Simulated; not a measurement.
An 8-atom cell of LiTaS2 (P6_3/mmc) from a materials database, relaxed with r2SCAN. Li is surrounded by 6 S at 2.55 Å; Ta is surrounded by 6 S at 2.49 Å; S is surrounded by 3 Ta at 2.49 Å and 3 Li at 2.55 Å.

Space group P6_3/mmc (No. 194). a = 3.348 Å, b = 3.348 Å, c = 12.916 Å, α = 90.00°, β = 90.00°, γ = 120.00°
```tsv
atom	site	symmetry	x	y	z
Li	2a	-3m.	0.0000	0.0000	0.5000
Ta	2b	-6m2	0.0000	0.0000	0.7500
S	4f	3m.	0.6667	0.3333	0.6283
```

4 runs of a PAW code on this cell differ in the functional (and in the settings that go with it). Levels are in eV from each run's valence top; v1 is the last filled band, c1 the first empty one.

Run A, mean stress -1.6 GPa (compression positive):
```
point     v2     v1    c1    c2
    Γ  -1.17   0.00  2.85  2.85
    M  -2.27  -1.85  3.56  3.64
    K  -0.56  -0.56  2.26  2.28
    A  -0.44  -0.44  2.83  2.83
    L  -2.00  -2.00  3.49  3.49
    H  -0.53  -0.53  2.27  2.27
```

Run B, mean stress 0.0 GPa (compression positive):
```
point     v2     v1    c1    c2
    Γ  -1.05   0.00  1.80  1.80
    M  -1.98  -1.59  2.53  2.65
    K  -0.51  -0.51  1.37  1.38
    A  -0.39  -0.39  1.79  1.79
    L  -1.73  -1.73  2.48  2.48
    H  -0.48  -0.48  1.37  1.37
```

Run C, mean stress +1.2 GPa (compression positive):
```
point     v2     v1    c1    c2
    Γ  -1.02   0.00  1.72  1.72
    M  -1.89  -1.49  2.36  2.37
    K  -0.46  -0.46  1.29  1.31
    A  -0.37  -0.37  1.69  1.69
    L  -1.63  -1.63  2.23  2.23
    H  -0.43  -0.43  1.30  1.30
```

Run D, mean stress -1.6 GPa (compression positive):
```
point     v2     v1    c1    c2
    Γ  -1.13   0.00  2.20  2.20
    M  -2.18  -1.78  2.90  2.98
    K  -0.54  -0.54  1.65  1.67
    A  -0.42  -0.42  2.18  2.18
    L  -1.92  -1.92  2.83  2.83
    H  -0.51  -0.51  1.66  1.66
```

Q: Match the runs to PBE, r2SCAN, HSE06, PBE0.

A: A is PBE0, B is r2SCAN, C is PBE, D is HSE06. In order of the gap: PBE 0.73, r2SCAN 0.86, HSE06 1.14, PBE0 1.77 eV. The stress vanishes for r2SCAN, which relaxed the cell.

The values are computed, spin-unpolarised, and not measurements.

Spin-orbit coupling is left out, which matters wherever the heavy atoms make up the band edges.

The program warns that its thresholds are loose for a hybrid's stress.

The meshes of the hybrids are coarse, so their gaps aren't converged to the digits shown.

Wall-clock times with 8 atoms in the input: PBE band structure, 3.2 s; r2SCAN single point, 4.2 s; PBE relaxation, 6.7 s; r2SCAN relaxation, 18 s; HSE06 single point, 68 s; PBE0 single point, 73 s. They ran on 4 threads of Intel Xeon Platinum 8488C (Sapphire Rapids). Launch command: `dft run input.yaml --threads 4 --pin off --max-ram 5529MiB --backend cpu --events-out ev --progress --plain --runs-dir out`. The times give a sense of scale, and aren't a controlled comparison. The hosts were shared with other jobs. The program was a development build.
